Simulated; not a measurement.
Input and command of a calculation (plane waves; scalar-relativistic PAW potentials unless the input names others):

```yaml
crystal:
  lattice:
    - [3.37034897, 0.0, 0.0]
    - [0.0, 3.37034897, 0.0]
    - [0.0, 0.0, 3.37034897]
  atoms:
    - { symbol: Sc, position: [0.5342605632, 0.5342605632, 0.5342605632] }
    - { symbol: Al, position: [0.0, 0.0, 0.0] }
basis:
  ecutwfc: 420
kpoints:
  mp_grid: { grid: [14, 13, 15] }
hamiltonian:
  xc: pbesol
scf:
  occupations: { method: gaussian, width: 0.15 }
  max_iter: 60
output:
  forces: true
  eigenvalues: true
  stress: true
```

```bash
dft run input.yaml --threads 1 --pin off --max-ram 2560MiB --backend cpu --events-out ev --progress --plain --runs-dir out
```

Abridged log:
```
Warning: crystal.symmetry: narrowed to the stabiliser of the k-point mesh — unitary ops 6 → 1; excluded 5 operations that carry a point of the 14×13×15 mesh (shift [0, 0, 0]) off the mesh (the run samples exactly the mesh kpoints.mp_grid names, as under crystal.symmetry.detect: false, and its converged state has the mesh's symmetry, not the crystal's; ε∞, the Born charges and the force constants of a linear response (`dielectric:` by the response, `phonons.method: dfpt`) are averaged over those of the crystal's operations that the state keeps within a tolerance, where `mesh_tensors`, `unaverag ...
Basis set: ecut = 420 eV, 739 PW (Γ), exchange–correlation on 48×48×48 points (8 copies of the dense FFT grid, shifted against one another)
Bands: 11, of which v1, the nominal top of the filled ones, is band 7 counted from 1 (6 counted from 0)
Symmetry: 1 space group operations
k-points: 1366 of 2730 (time reversal used)
SCF iter   1: F=—  HF=-2636.752305 eV  |F-HF|=—  |Δ(HF+E_count)|=         —  Δρ=2.66e-3  dr2=3.84e-3  ethr=1.77e-3  ⟨swp⟩=5.0  Hψ=79420  notcnv=0
SCF iter   2: F=—  HF=-2636.751189 eV  |F-HF|=—  |Δ(HF+E_count)|=   1.12e-3  Δρ=1.63e-3  dr2=1.62e-3  ethr=2.74e-5  ⟨swp⟩=1.0  Hψ=25967  notcnv=0
SCF iter   3: F=—  HF=-2636.750656 eV  |F-HF|=—  |Δ(HF+E_count)|=   5.33e-4  Δρ=4.86e-4  dr2=1.32e-4  ethr=1.15e-5  ⟨swp⟩=2.0  Hψ=19170  notcnv=0
SCF iter   4: F=—  HF=-2636.750618 eV  |F-HF|=—  |Δ(HF+E_count)|=   3.78e-5  Δρ=1.27e-4  dr2=9.34e-6  ethr=9.44e-7  ⟨swp⟩=3.0  Hψ=25343  notcnv=0
SCF iter   5: F=—  HF=-2636.750622 eV  |F-HF|=—  |Δ(HF+E_count)|=   3.83e-6  Δρ=3.71e-5  dr2=5.34e-7  ethr=6.67e-8  ⟨swp⟩=2.9  Hψ=23726  notcnv=0
SCF iter   6: F=-2636.750622 eV  HF=-2636.750622 eV  |F-HF|=1.68e-8  |Δ(HF+E_count)|=   2.26e-7  Δρ=7.07e-6  dr2=2.41e-8  ethr=7.14e-10  ⟨swp⟩=4.9  Hψ=61865  notcnv=0
SCF 1 converged in 6 iterations: F = -2636.750622 eV  dr2 = 2.41e-8
SCF converged after 6 iterations
Free energy (F): -2636.750622 eV
Harris-Foulkes:  -2636.750622 eV  (|F-HF|=1.68e-8)
Internal energy: -2636.741279 eV  (E = F + TS)
E sigma→0 (E₀):  -2636.745950 eV
Entropy (-TS):   -0.009343 eV (-4.671 meV/atom)
Fermi energy:    9.522758 eV
--- Forces (eV/Å), atoms counted from 1 ---
  atom   1  Sc    -0.58714691    -0.58755722    -0.58729014
  atom   2  Al     0.58713505     0.58754562     0.58727798
--- Stress (GPa, compression-positive) ---
       -0.716521       0.767174       0.768313
        0.767174      -0.677431       0.768184
        0.768313       0.768184      -0.690044
  P = ⅓ Tr σ = -0.6947 GPa (-6.947 kbar)
```

One setting here is unusual or wrong in general: a mesh that breaks the symmetry (kpoints.mp_grid.grid: [14, 14, 14] → [14, 13, 15]). For this cell it did little harm to the result: the run converged in 6 SCF iterations (reference: 6) with an energy at zero smearing 0.12 meV/atom above the reference's, pressure -0.69 GPa, largest force 1.017 eV/Å, no gap on the mesh. The program drops the symmetry operations that the mesh breaks, which leaves more k-points to solve, 1366 here. A reference run from the same start on usual settings converged with pressure -0.70 GPa, largest force 1.017 eV/Å, no gap on the mesh.

The run took 98 s on 1 thread of Intel(R) Xeon(R) Processor @ 2.50GHz (Skylake/Cascade Lake) (shared host), peak memory 1 GiB.